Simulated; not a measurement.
**Ta: what the functional changes**

How much do pressure and electronic structure of Ta hang on the functional? The cell is held and solved under LDA, PBEsol, r²SCAN.

Method: DFT, scalar-relativistic, functionals as named in each step.

## (1) Starting point

The structure is cubic, space group Im-3m (No. 229). Conventional cell: a = 3.303 Å, b = 3.303 Å, c = 3.303 Å, α = 90.00°, β = 90.00°, γ = 90.00°. Around Ta (site symmetry m-3m) lie 8 Ta at 2.86 Å.

As a file:

```cif
data_structure
_symmetry_space_group_name_H-M 'Im-3m'
_symmetry_Int_Tables_number 229
_cell_length_a 3.3026
_cell_length_b 3.3026
_cell_length_c 3.3026
_cell_angle_alpha 90.000
_cell_angle_beta 90.000
_cell_angle_gamma 90.000
_cell_volume 36.02
loop_
_atom_site_label
_atom_site_type_symbol
_atom_site_symmetry_multiplicity
_atom_site_Wyckoff_symbol
_atom_site_fract_x
_atom_site_fract_y
_atom_site_fract_z
_atom_site_occupancy
Ta1 Ta 2 a 0.00000 0.00000 0.00000 1
```

The file gives the conventional cell by its symmetry; the runs use the cell typed in the input.

## (2) LDA, LAPW

File input.yaml:

```yaml
crystal:
  lattice:
    - [-1.65128, 1.65128, 1.65128]
    - [1.65128, -1.65128, 1.65128]
    - [1.65128, 1.65128, -1.65128]
  atoms:
    - { symbol: Ta, position: [0.0, 0.0, 0.0] }
kpoints:
  mp_grid: { grid: [17, 17, 17] }
  band_path:
    path:
      - [0.0, 0.0, 0.0]
      - [0.5, -0.5, 0.5]
      - [0.0, 0.0, 0.5]
      - [0.0, 0.0, 0.0]
      - [0.25, 0.25, 0.25]
      - [0.5, -0.5, 0.5]
      - [0.25, 0.25, 0.25]
      - [0.0, 0.0, 0.5]
    npoints: 5
scf:
  occupations: { method: fermi_dirac, width: 0.08 }
hamiltonian:
  xc: lda
  pseudopotentials: { kind: all_electron, lapw: { basis_error: 0.0005 } }
output:
  forces: true
  stress: true
  eigenvalues: true
```

## (3) LDA, PAW

input.yaml, as its differences from that of step 2:

```diff
@@ -24,3 +24,3 @@
   xc: lda
-  pseudopotentials: { kind: all_electron, lapw: { basis_error: 0.0005 } }
+  pseudopotentials: { kind: paw }
 output:
@@ -29 +29,2 @@
   eigenvalues: true
+  efg: { contact_densities: true }
```

## (4) PBEsol, LAPW

input.yaml, as its differences from that of step 3:

```diff
@@ -23,4 +23,4 @@
 hamiltonian:
-  xc: lda
-  pseudopotentials: { kind: paw }
+  xc: pbesol
+  pseudopotentials: { kind: all_electron, lapw: { basis_error: 0.0005 } }
 output:
@@ -29,2 +29 @@
   eigenvalues: true
-  efg: { contact_densities: true }
```

## (5) PBEsol, PAW

input.yaml, as its differences from that of step 4:

```diff
@@ -24,3 +24,3 @@
   xc: pbesol
-  pseudopotentials: { kind: all_electron, lapw: { basis_error: 0.0005 } }
+  pseudopotentials: { kind: paw }
 output:
@@ -29 +29,2 @@
   eigenvalues: true
+  efg: { contact_densities: true }
```

## (6) r²SCAN, LAPW

input.yaml, as its differences from that of step 5:

```diff
@@ -23,4 +23,4 @@
 hamiltonian:
-  xc: pbesol
-  pseudopotentials: { kind: paw }
+  xc: r2scan
+  pseudopotentials: { kind: all_electron, lapw: { basis_error: 0.0005 } }
 output:
@@ -29,2 +29 @@
   eigenvalues: true
-  efg: { contact_densities: true }
```

## (7) r²SCAN, PAW

input.yaml, as its differences from that of step 6:

```diff
@@ -24,3 +24,3 @@
   xc: r2scan
-  pseudopotentials: { kind: all_electron, lapw: { basis_error: 0.0005 } }
+  pseudopotentials: { kind: paw }
 output:
@@ -29 +29,2 @@
   eigenvalues: true
+  efg: { contact_densities: true }
```

(Steps that only read results are left out.)

What does the calculation give? Wanted: pressure, LDA; pressure, PBEsol; pressure, r²SCAN.

As calculated:

```
               quantity      value
   pressure, LDA (LAPW)  -9.00 GPa
pressure, PBEsol (LAPW)  -3.87 GPa
pressure, r²SCAN (LAPW)   0.39 GPa
```

LAPW pressures run LDA (-9.0 GPa) < PBEsol (-3.9 GPa) < r²SCAN (0.4 GPa); a lower pressure means a smaller equilibrium volume. Over the pairs set side by side here (LDA, PBEsol, r²SCAN), PAW stays within 0.12 GPa of LAPW. Spin-orbit coupling is left out, though the cell holds Ta; in elements this heavy it can shift bands and gaps by tenths of an eV.

Time and hardware: 6 timed runs behind this took 3.6 to 29 s of wall time each (median 16 s), on one thread (processor not recorded). The program was a development build.
